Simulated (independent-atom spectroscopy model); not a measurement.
# CaMgSi: neutron scattering length density

Material: CaMgSi, density 2.258 g/cm³ (from a cell in the Crystallography Open Database). Calculated from tabulated bound coherent scattering lengths (real part) and cross sections, with absorption scaled as 1/v; nuclear scattering only.

Wavelength 1.54 Å.

```
Scattering length density                                : 2.09 × 10⁻⁶ Å⁻²
Critical q                                               : 0.0103 Å⁻¹
Absorption coefficient                                   : 0.00836 cm⁻¹
Incoherent coefficient                                   : 0.00197 cm⁻¹
N × coherent cross section (no crystal structure)        : 0.126 cm⁻¹
1/e length, absorption and incoherent                    : 968 mm
X-ray scattering length density at Cu Kα (rₑNΣf₁, Henke) : 19.4 × 10⁻⁶ Å⁻²
```
